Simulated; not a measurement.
## Y$_{2}$SeO$_{2}$: what symmetry allows forces and stress to be

```xyz
5
Lattice="3.8028 0.0000 0.0000 -1.9014 3.2933 0.0000 0.0000 0.0000 6.6481" Properties=species:S:1:pos:R:3 pbc="T T T"
Y     0.0000    2.1955    2.0772
Y     1.9014    1.0978    4.5708
Se    0.0000    0.0000    0.0000
O     0.0000    2.1955    4.2190
O     1.9014    1.0978    2.4290
```

Method: DFT PBE, scalar-relativistic, plane waves, PAW.

Settings: cutoff 420 eV, Γ-centred mesh 9×9×4 on the computed 5-atom cell, Gaussian smearing of 0.02 eV; no spin polarisation.

This distorted cell has space group P-3m1, with 12 operations.

**Question.** Without a calculation: in which directions can each atom feel a force?

**Answer.** A force must be left unchanged by every operation that keeps its atom in place, so it lies in the space that those operations leave fixed. Atoms that the group maps onto each other feel forces of one size.
| atom | site symmetry | operations at the site | equivalent to atom | allowed force (Cartesian) |
| --- | --- | --- | --- | --- |
| Y1 | 3m. | 6 | 1 | along (0.00, 0.00, 1.00) |
| Y2 | 3m. | 6 | 1 | along (0.00, 0.00, 1.00) |
| Se3 | -3m. | 12 | 3 | none |
| O4 | 3m. | 6 | 4 | along (0.00, 0.00, 1.00) |
| O5 | 3m. | 6 | 4 | along (0.00, 0.00, 1.00) |

That leaves 2 independent force components of 15. A relaxation in this cell that keeps the symmetry moves the atoms in these directions alone.

**Question.** And the stress tensor?

**Answer.** It must be invariant under the point group, which leaves 2 independent components: yz, xz, xy vanish; xx = yy.

**Question.** Do the computed values obey this?

**Answer.** Yes. Forces (eV/Å):
```
Y1   0.000  0.000 -3.955
Y2   0.000  0.000  3.955
Se3  0.000  0.000  0.000
O4   0.000  0.000 -0.583
O5   0.000  0.000  0.583
```

Stress (GPa, compression positive, xx yy zz yz xz xy): 10.09 10.09 12.42 0.00 0.00 0.00. The program imposes the same operations on density, forces and stress, so this confirms the analysis and is no independent test of the calculation.

The PBE single point behind this (5 atoms in its input) took 4.9 s on one thread (processor not recorded). The program was a development build.
